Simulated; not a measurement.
Here is a calculation.

File input.yaml:

```yaml
crystal:
  lattice:
    - [4.3662, 0.0, 0.0]
    - [-2.1831, 3.781240118, 0.0]
    - [0.0, 0.0, 4.9536]
  atoms:
    - { symbol: Se, position: [0.7746, 0.7746, 0.0] }
    - { symbol: Se, position: [0.0, 0.2254, 0.6666666667] }
    - { symbol: Se, position: [0.2254, 0.0, 0.3333333333] }
hamiltonian:
  xc: lda
  pseudopotentials: { kind: paw }
kpoints:
  mp_grid: { grid: [7, 7, 6] }
scf:
  occupations: { method: fermi_dirac, width: 0.05 }
output:
  forces: true
  stress: true
relax:
  f_tol: 0.01
  max_steps: 40
  cell: { stress_tol: 0.05 }
```

Potentials or basis: built-in PAW.

Run with:

```bash
$ dft run input.yaml --threads 2 --pin off --max-ram 5632MiB --backend cpu --events-out ev --progress --plain --runs-dir out
```

Q: Predict the relaxed volume.

A: 23.05 Å³/atom.

Q: What does it give for the relaxed cell?

A: a = 3.949 Å, b = 3.949 Å, c = 5.120 Å, α = 90.00°, β = 90.00°, γ = 120.00°.

Step by step:
```
step  energy change (eV)  largest force (eV/Å)  volume (Å³)
   1              0.0000                0.2132        81.78
   2             -0.0913                0.2962        72.74
   3             -0.1390                0.0685        67.78
   4             -0.1496                0.0919        69.99
   5             -0.1521                0.0374        69.06
   6             -0.1523                0.0046        69.14
   7             -0.1506                0.0049        69.14
```

Caveat: the volume moved by over 15 %; the plane-wave basis is chosen anew once the cell has moved, so the energies of steps on either side of that aren't comparable; the volume moved by -15 % from the deposited cell, more than functionals usually miss; the PAW data sets come from PBE, with cores solved anew for the run's functional, which leaves a small shift of forces and pressure. LDA usually gives volumes a few per cent too small.

The LDA cell relaxation behind this (3 atoms in its input) took 45 s on 2 threads of Intel Xeon at 2.5 GHz (Skylake/Cascade Lake), with a peak memory of 0.38 GiB. The host was shared, and the program was a development build.
